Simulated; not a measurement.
Space group P-6m2 (No. 187). a = 2.863 Å, b = 2.863 Å, c = 2.839 Å, α = 90.00°, β = 90.00°, γ = 120.00°
```
atom site symmetry x y z
  Mo    1a      -6m2  0.0000  0.0000  0.0000
   N    1f      -6m2  0.6667  0.3333  0.5000
```

Equation of state of this MoN structure (not necessarily the ground state), with shape and atoms relaxed at each volume where symmetry leaves them free. It has no gap at any of these volumes. All numbers below come from DFT r2SCAN, scalar-relativistic, plane waves, PAW.

Cutoff 500 eV; k points 18×18×14 on the computed 2-atom cell (Γ-centred); Gaussian smearing, width 0.10 eV; no spin polarisation.

| V (Å³/atom) | E − E(largest V) (meV/atom) | P (GPa) |
| --- | --- | --- |
| 9.470 | 9.00 | 26.01 |
| 9.772 | -26.45 | 11.95 |
| 10.074 | -37.40 | 0.00 |
| 10.376 | -27.54 | -10.16 |
| 10.679 | 0.00 | -18.78 |

Q: Fit a third-order Birch–Murnaghan equation to E(V).

A: V0 = 10.07 Å³/atom, B0 = 367 GPa, B0' = 4.4.

Spin polarisation was left out, and a magnetic state may lie lower.

Cost: 5 runs of about 4.9 core-minutes in all, on Intel Xeon Platinum 8488C (Sapphire Rapids) (shared hosts).